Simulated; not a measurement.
Runs of the program on HgS. It takes space group Fm-3m (No. 225, cubic). Conventional cell: a = 5.582 Å, b = 5.582 Å, c = 5.582 Å, α = 90.00°, β = 90.00°, γ = 90.00°. Hg (site symmetry m-3m) has 6 S at 2.79 Å as nearest neighbours. Around S (site symmetry m-3m) lie 6 Hg at 2.79 Å. Measurements of this composition are mostly on another form, of space group No. 152.

```csv
task,level,spin,cell,k mesh,points for each segment of the path,gap on the mesh (eV),pressure (GPa)
band structure,revPBE,off,as given,8 × 8 × 8,14,none,1.2
band structure,PBEsol,off,as given,8 × 8 × 8,14,none,-4.9
band structure,PBEsol,"SOC, no magnetisation",as given,6 × 6 × 6,14,none,-5.3
band structure,RPBE,off,as given,8 × 8 × 8,14,none,(a)
relaxation of cell and atoms,LDA,off,relaxed,8 × 8 × 8,-,-,0.0
```

Alike in all rows: potentials or basis built-in PAW; cutoff (eV) 420; smearing fermi-dirac 0.05 eV.

Task: Fill in the values left out.

Result: (a) 1.9.

Caveats: the PAW data sets come from PBE, with cores solved anew for the run's functional, which leaves a small shift of forces and pressure; spin-orbit coupling is left out, which moves the levels of the heavy elements (some runs); the plane-wave basis is chosen anew once the cell has moved, so the energies of steps on either side of that aren't comparable (some runs).

A k mesh can miss the band edges, and rows without SOC leave out spin-orbit coupling on Hg.

A gap of «none» marks a metal or a gap under the smearing width.

Runs at the PBE level aren't shown here.

Wall-clock times with 2 atoms in the input: revPBE band structure, 1.9 s; RPBE band structure, 2 s; PBEsol band structure, 2 s; LDA cell relaxation, 3.2 s; PBEsol band structure with spin-orbit coupling, 17 s. They ran on 2 threads of AMD EPYC 7R43 (Zen 3). The times give a sense of scale, and aren't a controlled comparison. The hosts were shared with other jobs. The program was a development build.
